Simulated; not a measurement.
# Mo3P: further runs on the relaxed cell, part 3 of 3

This session takes Mo3P and sets out to relax it again with other functionals.

DFT PBE, scalar-relativistic, plane waves, PAW. Steps at another level of theory say so in their titles or inputs.

### Step 4. The cell under LDA

Contents of input.yaml:

```yaml
crystal:
  lattice:
    - [-4.9157307724, 4.9157307724, 2.4211280694]
    - [4.9157307724, -4.9157307724, 2.4211280694]
    - [4.9157307724, 4.9157307724, -2.4211280694]
  atoms:
    - { symbol: Mo, position: [0.3599012724, 0.3599012724, 0.1850141999] }
    - { symbol: Mo, position: [0.6400987276, 0.8251129275, 0.0] }
    - { symbol: Mo, position: [0.1748870725, 0.1748870725, 0.8149858001] }
    - { symbol: Mo, position: [0.8251129275, 0.6400987276, 0.0] }
    - { symbol: Mo, position: [0.5671951958, 0.5671951958, 0.5982174796] }
    - { symbol: Mo, position: [0.4328048042, 0.0310222839, 0.0] }
    - { symbol: Mo, position: [0.9689777161, 0.9689777161, 0.4017825204] }
    - { symbol: Mo, position: [0.0310222839, 0.4328048042, 0.0] }
    - { symbol: Mo, position: [0.5, 0.8549172998, 0.3549172998] }
    - { symbol: Mo, position: [0.1450827002, 0.5, 0.6450827002] }
    - { symbol: Mo, position: [0.5, 0.1450827002, 0.6450827002] }
    - { symbol: Mo, position: [0.8549172998, 0.5, 0.3549172998] }
    - { symbol: P, position: [0.0, 0.2916475879, 0.2916475879] }
    - { symbol: P, position: [0.7083524121, 0.0, 0.7083524121] }
    - { symbol: P, position: [0.0, 0.7083524121, 0.7083524121] }
    - { symbol: P, position: [0.2916475879, 0.0, 0.2916475879] }
basis:
  ecutwfc: 420
kpoints:
  mp_grid: { grid: [8, 8, 8] }
hamiltonian:
  xc: lda
scf:
  occupations: { method: gaussian, width: 0.1 }
output:
  forces: true
  stress: true
  eigenvalues: true
relax:
  adjacent_minimum: "off"
  f_tol: 0.005
  max_steps: 50
  cell: { stress_tol: 0.05 }
```

Command:

```
dft run input.yaml --threads 8 --pin off --max-ram 22528MiB --backend cpu --events-out ev --progress --plain --runs-dir out
```

The log of the run:

```text
Warning: RAYON_NUM_THREADS=8 ignored (pool sized by the plan → 8); use --threads N
Engine: dft, x86_64-unknown-linux-gnu
Pseudopotentials: kind: paw
Pseudopotential: Mo, paw, valence charge 14, recommended cutoff 420 eV (normal), Mo.paw
Pseudopotential: P, paw, valence charge 5, recommended cutoff 420 eV (normal), P.paw
Functional definition: SPW92
  exchange = slater_x
  correlation = pw_c
Crystal: 16 atoms, lattice volume = 234.021 Å³
Basis set: ecut = 420 eV, 4581 PW (Γ)
Bands: 113, of which v1, the nominal top of the filled ones, is band 94 counted from 1 (93 counted from 0)
Symmetry: 8 space group operations
Space group: I-42m (ITA 121), of the structure as read, at distance tolerance 6.2e-5 Å
k-points: 59 of 512 (time reversal used)
Non-local potential: Mo, projectors of the file, l = 0: 3, l = 1: 2, l = 2: 2, l = 3: 1
Non-local potential: P, projectors of the file, l = 0: 2, l = 1: 2, l = 2: 2
PAW form: soft (Blöchl's): semilocal exchange-correlation on the pseudo side does not see the compensation charge
PAW frozen core: Mo, regenerated for the run's functional, and the local potential with it (the file was generated under x = pbe(κ = 0.804, μ = 0.2195149727645171), c = pbe(β = 0.06672455060314922))
PAW frozen core: P, regenerated for the run's functional, and the local potential with it (the file was generated under x = pbe(κ = 0.804, μ = 0.2195149727645171), c = pbe(β = 0.06672455060314922))
PAW one-centre angular grid: Mo, 590 points (default); XC on 64 Gauss nodes
PAW one-centre angular grid: P, 110 points (default); XC on 64 Gauss nodes
Initial density: superposition of atomic densities (neutral atoms: chi_scale 0, normalization atom), corrected by the library's trained network
Initial wavefunctions: pseudopotential atomic-orbital guess
Functional: x = slater, c = lda
SCF iter   1: F=—  HF=-61024.580652 eV  |F-HF|=—  |Δ(HF+E_count)|=         —  Δρ=7.49e-3  dr2=9.97e-2  ethr=1.77e-3  ⟨swp⟩=5.3  Hψ=23234  notcnv=0
preconditioner: auto → Kerker (q_TF=auto, 2.631 Å⁻¹)  [metal: Δε(μ)=0.010 eV  Ē_g=5.310 eV  σ=0.100 eV  W_gap=0.06  n_scr=58 (ndim 8)  ℏωp=23.3 eV  f_vac=0.000  D(μ)=11.96/eV (n_scr^D=118)]
SCF iter   2: F=—  HF=-61024.574214 eV  |F-HF|=—  |Δ(HF+E_count)|=   6.44e-3  Δρ=4.15e-3  dr2=3.08e-2  ethr=5.30e-5  ⟨swp⟩=1.2  Hψ=7681  notcnv=0  defer=1
SCF iter   3: F=—  HF=-61024.571034 eV  |F-HF|=—  |Δ(HF+E_count)|=   3.18e-3  Δρ=3.95e-4  dr2=8.65e-4  ethr=1.64e-5  ⟨swp⟩=2.2  Hψ=7543  notcnv=0  defer=1
SCF iter   4: F=—  HF=-61024.570878 eV  |F-HF|=—  |Δ(HF+E_count)|=   1.56e-4  Δρ=1.12e-4  dr2=7.84e-5  ethr=4.60e-7  ⟨swp⟩=2.1  Hψ=8377  notcnv=0  defer=1
SCF iter   5: F=—  HF=-61024.571144 eV  |F-HF|=—  |Δ(HF+E_count)|=   2.66e-4  Δρ=2.90e-5  dr2=4.20e-6  ethr=4.17e-8  ⟨swp⟩=2.0  Hψ=8276  notcnv=0  defer=1
SCF iter   6: F=—  HF=-61024.571143 eV  |F-HF|=—  |Δ(HF+E_count)|=   7.65e-7  Δρ=5.83e-6  dr2=1.52e-7  ethr=2.24e-9  ⟨swp⟩=2.0  Hψ=8562  notcnv=0  defer=1
SCF iter   7: F=-61024.571143 eV  HF=-61024.571143 eV  |F-HF|=3.04e-9  |Δ(HF+E_count)|=   2.81e-8  Δρ=1.01e-6  dr2=4.10e-9  ethr=5.32e-11  ⟨swp⟩=8.9  Hψ=25116  notcnv=0
SCF 1 converged in 7 iterations: F = -61024.571143 eV  dr2 = 4.10e-9
relax step   1: F+E_penalty+E_count = -61024.57114318 eV  Δ(F+E_penalty+E_count) = +0.000e0 eV  max|allowed force component| = 4.086e-2 eV/Å  Δτ_max = 0.0000 Å  P = -11.520 GPa  Ω = 234.021 Å³  (7 SCF iters, dr2 threshold 1.00e-7 eV, accepted)
[... from here on, the SCF cycles and remarks between the steps are left out ...]
relax step   2: F+E_penalty+E_count = -61024.13855813 eV  Δ(F+E_penalty+E_count) = +4.326e-1 eV  max|allowed force component| = 1.041e0 eV/Å  Δτ_max = 0.0531 Å  P = +18.170 GPa  Ω = 211.883 Å³  energy of the carried Pulay correction = +3.511e-3 eV  (6 SCF iters, dr2 threshold 1.60e-6 eV, rejected (line search))
relax step   3: F+E_penalty+E_count = -61024.94124161 eV  Δ(F+E_penalty+E_count) = -3.701e-1 eV  max|allowed force component| = 5.207e-2 eV/Å  Δτ_max = 0.0153 Å  P = -1.421 GPa  Ω = 225.059 Å³  energy of the carried Pulay correction = +1.380e-3 eV  (8 SCF iters, accepted)
relax step   4: F+E_penalty+E_count = -61024.94526997 eV  Δ(F+E_penalty+E_count) = -4.028e-3 eV  max|allowed force component| = 6.822e-2 eV/Å  Δτ_max = 0.0162 Å  P = +0.104 GPa  Ω = 223.973 Å³  energy of the carried Pulay correction = +1.551e-3 eV  (6 SCF iters, dr2 threshold 1.60e-6 eV, accepted)
relax step   5: F+E_penalty+E_count = -61024.94692778 eV  Δ(F+E_penalty+E_count) = -1.658e-3 eV  max|allowed force component| = 1.755e-3 eV/Å  Δτ_max = 0.0101 Å  P = -0.004 GPa  Ω = 223.984 Å³  energy of the carried Pulay correction = +1.550e-3 eV  (6 SCF iters, dr2 threshold 2.91e-7 eV, accepted)
relax step   6: F+E_penalty+E_count = -61024.94564084 eV  Δ(F+E_penalty+E_count) = +1.287e-3 eV  max|allowed force component| = 1.745e-3 eV/Å  Δτ_max = 0.0000 Å  P = -0.011 GPa  Ω = 223.984 Å³  stress off target by 5.35e-2 GPa  SCF on the basis re-selected at this cell (its energy is not comparable with the rows above)  (8 SCF iters)
relax step   7: F+E_penalty+E_count = -61024.94565160 eV  Δ(F+E_penalty+E_count) = -1.076e-5 eV  max|allowed force component| = 2.834e-4 eV/Å  Δτ_max = 0.0003 Å  P = -0.000 GPa  Ω = 223.976 Å³  energy of the carried Pulay correction = +1.263e-6 eV  (6 SCF iters, dr2 threshold 7.16e-9 eV, accepted)
relax step   8: F+E_penalty+E_count = -61024.94565116 eV  Δ(F+E_penalty+E_count) = +4.416e-7 eV  max|allowed force component| = 2.843e-4 eV/Å  Δτ_max = 0.0000 Å  P = -0.000 GPa  Ω = 223.976 Å³  stress off target by 4.14e-3 GPa  SCF on the basis re-selected at this cell (its energy is not comparable with the rows above)  (7 SCF iters)
basis re-selected at this cell: Δ(F+E_penalty+E_count) = +4.416e-7 eV, ΔP = -0.000 GPa vs the last step (what re-selecting the basis moved, of the pressure what is left beyond the Pulay correction that the steps carried, after the strain that the cell walked since its last selection, with what the two solves' SCF thresholds leave and, on support functions, any second-order correction that the steps lacked; it is no measure of the basis error at this ecutwfc). This SCF's stress stands 4.14e-3 GPa from its target on what of the cell is left free (relax.cell.stress_tol is 5.00e-2 GPa) and its largest allowed force component is 2.84e-4 eV/Å (relax.f_tol is 5.00e-3 eV/Å): within both
SCF converged after 7 iterations
Free energy (F): -61024.945651 eV
Harris-Foulkes:  -61024.945651 eV  (|F-HF|=0.00e0)
Internal energy: -61024.888744 eV  (E = F + TS)
E sigma→0 (E₀):  -61024.917197 eV
Entropy (-TS):   -0.056907 eV (-3.557 meV/atom)
Fermi energy:    20.566697 eV
--- Per-component energies (eV) ---
  E_band       = -491.213919
  E_kinetic    = 5637.217348
  E_local      = -10057.990117  (includes V_loc(G=0)·N_el)
  E_nonlocal   = 1913.694701
  E_hartree    = 3419.995499
  E_xc         = -2457.233935
  E_vxc        = -3018.167118  (∫ρ·V_xc dr)
  E_paw        = -39236.319067  (= ΣΔE_a)
  E_vpaw       = -1805.960089  (= ΣTr[D̂ρ^β])
  E_aug_tail   = 0.000363  (compensation charges beyond the density's cutoff)
  E_ewald      = -20250.396736
  E_core_change = 6.143201  (= ΣΔE_core)
  E_smearing   = -0.056907  (= −TS)
  E_closure    = -0.000000  (closes the sum)
  Σ components = -61024.945651   (vs F -61024.945651, Δ=0.00e0)
--- Forces (eV/Å), atoms counted from 1 ---
  atom   1  Mo     0.00024746     0.00024746    -0.00024844
  atom   2  Mo     0.00024746    -0.00024746     0.00024844
  atom   3  Mo    -0.00024746    -0.00024746    -0.00024844
  atom   4  Mo    -0.00024746     0.00024746     0.00024844
  atom   5  Mo    -0.00010309    -0.00010309     0.00007487
  atom   6  Mo    -0.00010309     0.00010309    -0.00007487
  atom   7  Mo     0.00010309     0.00010309     0.00007487
  atom   8  Mo     0.00010309    -0.00010309    -0.00007487
  atom   9  Mo    -0.00028426    -0.00000000    -0.00000000
  atom  10  Mo     0.00000000     0.00028426     0.00000000
  atom  11  Mo     0.00028426     0.00000000    -0.00000000
  atom  12  Mo     0.00000000    -0.00028426    -0.00000000
  atom  13  P     -0.00006046     0.00000000     0.00000000
  atom  14  P      0.00000000     0.00006046     0.00000000
  atom  15  P      0.00006046     0.00000000    -0.00000000
  atom  16  P      0.00000000    -0.00006046    -0.00000000
  max |Σ_I F_I| component: 6.94e-17 eV/Å
--- Stress (GPa, compression-positive) ---
        0.001846      -0.000000       0.000000
       -0.000000       0.001846      -0.000000
        0.000000      -0.000000      -0.004135
  P = ⅓ Tr σ = -0.0001 GPa (-0.001 kbar)
--- Band table (eV; the first three rows and the last of 59) ---
  k-point 0: bands = ["-40.4171", "-40.3087", "-40.2872", "-40.2509", "-40.2509", "-40.2494", "-40.2108", "-40.2106", "-40.1678", "-40.1678", "-40.1408", "-40.1408", "-15.0138", "-14.9633", "-14.9633", "-14.9395", "-14.8800", "-14.8715", "-14.8544", "-14.8544", "-14.7743", "-14.6899", "-14.6899", "-14.6337", "-14.5663", "-14.5654", "-14.5654", "-14.5037", "-14.4963", "-14.3949", "-14.3935", "-14.3762", "-14.3519", "-14.3519", "-14.3090", "-14.3067", "-14.2956", "-14.2844", "-14.2844", "-14.1851", "-14.1745", "-14.1745", "-14.0912", "-14.0912", "-13.9302", "-13.8461", "-13.7955", "-13.7955", "7.4529", "8.4950", "8.4950", "8.5425", "13.8792", "14.1294", "14.5992", "14.5992", "15.0031", "15.0648", "15.0648", "15.0709", "15.2700", "15.2700", "15.3498", "16.0968", "16.3325", "16.4794", "16.7723", "16.7783", "16.7783", "16.8072", "17.0492", "17.1641", "17.2679", "17.2679", "17.3289", "17.7052", "17.7193", "17.8012", "17.8012", "18.0933", "18.0933", "18.2559", "18.5703", "18.7398", "19.0396", "19.0396", "19.0686", "19.4150", "19.4150", "19.4888", "20.1791", "20.4445", "20.6287", "20.7189", "20.7189", "21.0391", "21.1085", "21.1735", "21.1754", "21.1754", "21.4784", "21.4784", "21.7567", "22.0379", "22.0379", "22.3265", "22.5129", "22.8808", "22.8808", "23.0542", "23.1991", "23.2996", "23.2996"]
[... 3 lines left out ...]
--- Relaxed structure (6 steps of the walk, 5 accepted, 2 SCFs on fresh bases) ---
  F+E_penalty+E_count = -61024.94565116 eV   max|allowed force component| = 2.843e-4 eV/Å   (the final SCF, on the basis selected at the relaxed cell)
  cell:  # Å, volume = 223.9761 Å³
    - [-4.84391952166357, 4.84391952166357, 2.386424875292504]
    - [4.84391952166357, -4.84391952166357, 2.386424875292504]
    - [4.84391952166357, 4.84391952166357, -2.386424875292504]
  atoms:
    - { symbol: Mo, position: [0.3602239411684489, 0.3602239411684489, 0.18486164944787137] }
    - { symbol: Mo, position: [0.6397760588315513, 0.8246377082794227, 0.0] }
    - { symbol: Mo, position: [0.17536229172057746, 0.17536229172057746, 0.8151383505521287] }
    - { symbol: Mo, position: [0.8246377082794227, 0.6397760588315513, 0.0] }
    - { symbol: Mo, position: [0.5652094849986968, 0.5652094849986968, 0.597150872000512] }
    - { symbol: Mo, position: [0.43479051500130317, 0.031941387001815286, 0.0] }
    - { symbol: Mo, position: [0.968058612998185, 0.968058612998185, 0.40284912799948797] }
    - { symbol: Mo, position: [0.031941387001815286, 0.43479051500130317, 0.0] }
    - { symbol: Mo, position: [0.5000000000000001, 0.8550023749465827, 0.3550023749465826] }
    - { symbol: Mo, position: [0.14499762505341734, 0.49999999999999994, 0.6449976250534174] }
    - { symbol: Mo, position: [0.49999999999999994, 0.14499762505341734, 0.6449976250534174] }
    - { symbol: Mo, position: [0.8550023749465827, 0.5000000000000001, 0.3550023749465826] }
    - { symbol: P, position: [-1.3784854972287755e-21, 0.29162369702799823, 0.29162369702799823] }
    - { symbol: P, position: [0.7083763029720017, -5.5139419889147245e-21, 0.7083763029720017] }
    - { symbol: P, position: [-1.3784854972286614e-21, 0.7083763029720017, 0.7083763029720017] }
    - { symbol: P, position: [0.29162369702799823, -5.513941988914962e-21, 0.29162369702799823] }
```

Wall time 3.2 min (8 threads of AMD EPYC 7R43 (Zen 3), shared host); peak memory 2.1 GiB.

Step by step:

```csv
step,E - E(step 1) (eV/cell),largest force component (eV/Å),pressure (GPa),volume (Å³)
1,0.0000,0.0409,-11.52,234.02
2,0.4326,1.0412,18.17,211.88
3,-0.3701,0.0521,-1.42,225.06
4,-0.3741,0.0682,0.10,223.97
5,-0.3758,0.0018,0.00,223.98
6,-0.3745,0.0017,-0.01,223.98
7,-0.3745,0.0003,0.00,223.98
8,-0.3745,0.0003,0.00,223.98
```

Step 1 is the start. Steps 6, 8 each repeat the geometry before them on a plane-wave basis chosen anew, so the energy can jump there without any move. Step 2 was tried and not accepted.

Lengths and angles in the start's conventional setting:

|  | before | after | change |
| --- | --- | --- | --- |
| a (Å) | 9.831 | 9.688 | -1.5 % |
| b (Å) | 9.831 | 9.688 | -1.5 % |
| c (Å) | 4.842 | 4.773 | -1.4 % |
| volume (Å³/atom) | 14.63 | 14.00 | -4.3 % |
| shortest distance (Å) | 2.441 | 2.411 | -1.2 % |
| space group (0.01 Å) | I-42m | I-42m | same |

Forces and stress were held to the start's 8 operations: a distortion of lower symmetry was not tested.

### Step 5. Relaxed cells side by side

Lengths are those of the vectors of the cell that was run.

```
functional  a (Å)  b (Å)  c (Å)  volume (Å³/atom)  against the listed cell  gap on the mesh (eV)
       PBE  7.361  7.361  7.361             14.63                   +1.2 %                  0.00
    PBEsol  7.292  7.292  7.292             14.22                   -1.6 %                  0.00
PBE+D3(BJ)  7.286  7.286  7.286             14.18                   -1.9 %                  0.00
       LDA  7.254  7.254  7.254             14.00                   -3.2 %                  0.00
```

### Step 6. Conclusions

This closing draws on all 3 parts.

The volumes rise in the order LDA, PBE+D3(BJ), PBEsol, PBE, over 4.5 %. PBE comes nearest to the reported cell (+1.2 %).
